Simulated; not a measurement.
**Na2S: energy along a strain**

Na2S, Fm-3m, a = 6.526 Å (as given, not relaxed at this level: -0.2 GPa). The program: r2SCAN, PAW, 500 eV, Γ-centred 6×6×6 mesh on 3 atoms, Gaussian smearing 0.05 eV; no spin polarisation. Cell vectors (Å): 0.000 3.263 3.263; 3.263 0.000 3.263; 3.263 3.263 0.000. The cell is strained by x per cent times the pattern (1 1 0 0 0 0) in the order xx yy zz yz xz xy (engineering shears), with fractional coordinates held. y is the free energy over the start, V0 = 23.161 Å³/atom. Points with a strain past 8.5 % were computed too (2) and aren't used here.

```
x (%) y (meV/atom)
-7.50         65.70
-5.00         26.56
 0.00          0.00
 2.50          7.78
 5.00         26.92
 7.50             ?
```

**Question.** Fit y = c1 x + c2 x² + c3 x³ to the other rows, get the stiffness along the pattern, and predict the missing energy.

**Answer.** Least squares on the rows shown. y = 0.63380 x + 1.0701 x² − 0.024274 x³. The clamped-ion stiffness p·C·p = 2 × 10.70 eV × 160.2 / 23.161 Å³ = 148 GPa; c1 is there for the stress left in the start, which by itself gives a slope of 0.59 meV/atom per %. At x = 7.50 the fit asked for gives 54.71 meV/atom. The run gave 55.75 meV/atom, so the fit is 1.04 meV/atom too low, 1.6 % of the span of the series, against an rms of 0.07 meV/atom on the fitted rows. The row lies outside the fitted range. With a term in x⁴ added, a fit to the same known rows (none to spare) predicts 55.80 meV/atom, so most of the miss is curvature that the known rows already hold.

Time and hardware: 8 of the runs behind this (r2SCAN single point; inputs of 3 atoms) needed 3.4 to 4.5 s of wall time each (median 4 s), on one thread (processor not recorded). The program was a development build.
